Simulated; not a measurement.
Runs of the program on CuPd (Skaergaardite). Symmetry: Pm-3m, No. 221, cubic system. Conventional cell: a = 2.988 Å, b = 2.988 Å, c = 2.988 Å, α = 90.00°, β = 90.00°, γ = 90.00°. Around Pd (site symmetry m-3m) lie 8 Cu at 2.59 Å. Cu (site symmetry m-3m) has 8 Pd at 2.59 Å as nearest neighbours.

```csv
level,gap on the mesh (eV),pressure (GPa),relaxed volume (Å³/atom)
PBE,none,0.0,13.70
PBE+D3(BJ)-ATM,none,0.0,13.24
PBE+D4,none,0.0,13.24
PBE+D3(BJ),none,0.0,(a)
```

Alike in all rows: task relaxation of cell and atoms; potentials or basis built-in PAW; no spin polarisation; cell relaxed; k mesh 9 × 9 × 9; cutoff (eV) 420; smearing fermi-dirac 0.05 eV.

Task: Fill in the values left out.

Result: (a) 13.08.

Caveats: the plane-wave basis is chosen anew once the cell has moved, so the energies of steps on either side of that aren't comparable; pairwise dispersion overbinds metals, which lowers pressure and volume (some runs).

A k mesh can miss the band edges, and the runs leave out spin-orbit coupling on Pd.

A gap of «none» marks a metal or a gap under the smearing width.

Time and hardware: 4 timed runs behind this (inputs of 2 atoms) needed 3 to 4.2 s of wall time each, on 2 threads of Intel Xeon Platinum 8375C (Ice Lake). For example: PBE+D4 cell relaxation, 3.2 s; PBE+D3(BJ) cell relaxation, 4.2 s. Each time covers all that its run computed. The hosts were shared, and the program was a development build.
